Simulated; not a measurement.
**VO2: a faulty run and its cure**

Someone meant to compute VO2 with PBE, plane waves and PAW and wrote this input.

```yaml
crystal:
  lattice:
    - [4.506, 0.0, 0.0]
    - [0.0, 2.899, 0.0]
    - [-0.14422, 0.0, 4.61475]
  atoms:
    - { symbol: V, position: [0.0, 0.0, 0.0] }
    - { symbol: V, position: [0.5, 0.5, 0.5] }
    - { symbol: O, position: [0.761, 0.5, 0.206] }
    - { symbol: O, position: [0.239, 0.5, 0.794] }
    - { symbol: O, position: [0.726, 0.0, 0.704] }
    - { symbol: O, position: [0.274, 0.0, 0.296] }
basis:
  ecutwfc: 420
kpoints:
  mp_grid: { grid: [8, 12, 8] }
hamiltonian:
  xc: pbe
scf:
  occupations: { method: gaussian, width: 0.1 }
output:
  forces: true
  stress: true
  eigenvalues: true
```

Command:

```bash
dft run input.yaml --threads 1 --pin off --max-ram 2560MiB --backend cpu --events-out ev --progress --plain --runs-dir out
```

The program printed (HF is the Harris–Foulkes energy, dr2 the density residual in eV):

```text
Pseudopotential: V, paw, valence charge 13, recommended cutoff 420 eV (normal)
Pseudopotential: O, paw, valence charge 6, recommended cutoff 420 eV (normal)
Crystal: 6 atoms, lattice volume = 60.282 Å³
Basis set: ecut = 420 eV, 1169 PW (Γ), exchange–correlation on 64×40×64 points (8 copies of the dense FFT grid, shifted against one another)
Bands: 31, of which v1, the nominal top of the filled ones, is band 25 counted from 1 (24 counted from 0)
Symmetry: 4 space group operations
Space group: P2/m (ITA 10), of the structure as read, at distance tolerance 3.9e-5 Å
k-points: 238 of 768
Initial density: superposition of atomic densities, corrected by the library's trained network
SCF iter   1: HF=-8098.003548 eV  Δρ=8.10e-3  dr2=2.81e-2
SCF iter   2: HF=-8098.003530 eV  Δρ=3.16e-3  dr2=4.50e-3
SCF iter   3: HF=-8098.003351 eV  Δρ=2.54e-3  dr2=3.50e-3
SCF iter   4: HF=-8098.002910 eV  Δρ=8.97e-4  dr2=7.50e-4
SCF iter   5: HF=-8098.002883 eV  Δρ=3.90e-4  dr2=1.02e-4
SCF iter   6: HF=-8098.002878 eV  Δρ=1.11e-4  dr2=7.52e-6
SCF iter   7: HF=-8098.002964 eV  Δρ=2.89e-5  dr2=3.83e-7
SCF iter   8: F=-8098.002965 eV  HF=-8098.002965 eV  Δρ=6.77e-6  dr2=1.17e-8
SCF 1 converged in 8 iterations: F = -8098.002965 eV  dr2 = 1.17e-8
SCF converged after 8 iterations
Free energy (F): -8098.002965 eV
E sigma→0 (E₀):  -8097.985499 eV
Entropy (-TS):   -0.034931 eV (-5.822 meV/atom)
Fermi energy:    10.725305 eV
--- Forces (eV/Å), atoms counted from 1 ---
  atom   1  V      0.00000000     0.00000000     0.00000000
  atom   2  V      0.00000000     0.00000000     0.00000000
  atom   3  O      1.46474997     0.00000000    -1.01658581
  atom   4  O     -1.46474997     0.00000000     1.01658581
  atom   5  O     -0.63556821     0.00000000    -0.85519200
  atom   6  O      0.63556821     0.00000000     0.85519200
--- Stress (GPa, compression-positive) ---
        0.048079       0.000000       5.827629
        0.000000     -15.117388       0.000000
        5.827642       0.000000       1.788239
  P = ⅓ Tr σ = -4.4270 GPa (-44.270 kbar)
```

Problem. The run finished without an error. What is wrong all the same?

Solution. The fault is no spin polarisation on a magnet. Without spin the run can't find the magnetic state. The cure is spin polarisation with moments.

Fix:

```diff
 crystal:
   atoms:
-    - { symbol: V, position: [0.0, 0.0, 0.0] }
-    - { symbol: V, position: [0.5, 0.5, 0.5] }
+    - { symbol: V, position: [0.0, 0.0, 0.0], spin: 0.89 }
+    - { symbol: V, position: [0.5, 0.5, 0.5], spin: 0.82 }
+magnetization:
+  spin_polarized: true
```

The mended run converges, with a pressure of -2.22 GPa, a largest force of 2.049 eV/Å. The faulty run's energy lay 35.9 meV per atom higher.

The mended run took 90 s on 1 thread of Arm Neoverse V1 (shared host), peak memory 0.85 GiB.

This form isn't the usual stable structure of the compound.